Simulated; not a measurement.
The system is SrC2.

```
CELL_PARAMETERS angstrom
-2.05715 2.05715 3.38300
2.05715 -2.05715 3.38300
2.05715 2.05715 -3.38300
ATOMIC_POSITIONS crystal
Sr 0.00000 0.00000 0.00000
C 0.58800 0.58800 0.00000
C 0.41200 0.41200 0.00000
```

Base run:

```yaml
Program: an electronic-structure code
Functional: PBE0
Potentials_or_basis: built-in PAW
Cutoff: 420 eV
Density_cutoff: 1680 eV
k_mesh: 6 × 6 × 6
Occupations: fermi-dirac, width 0.05 eV
Spin: no spin polarisation
```

Its results: band gap on the k mesh 3.97 eV, indirect (least direct gap 4.76 eV); largest force 5.782 eV/Å.

**Question.** After a change of settings the same cell gave: band gap on the k mesh 3.22 eV, indirect (least direct gap 4.00 eV); largest force 5.813 eV/Å. Which change was it?
A. functional from PBE0 to PBEsol; k mesh from 6 × 6 × 6 to 9 × 9 × 9
B. functional from PBE0 to LDA; k mesh from 6 × 6 × 6 to 9 × 9 × 9
C. functional from PBE0 to HSE06

**Answer.** C.

Caveats: the PAW data sets come from PBE, with cores solved anew for the run's functional, which leaves a small shift of forces and pressure; forces of over 1 eV/Å show positions far from the minimum, so gaps and moduli don't describe the material at rest.

Not every run made on this cell is shown here.

Cost: 4 timed runs behind this (inputs of 3 atoms) took 4 to 49 s of wall time each, on 1 to 2 threads of various AMD EPYC, Arm Neoverse and Intel Xeon processors, plus one NVIDIA H100 GPU for 2 of the runs. The hosts were shared with other jobs. The program was a development build.
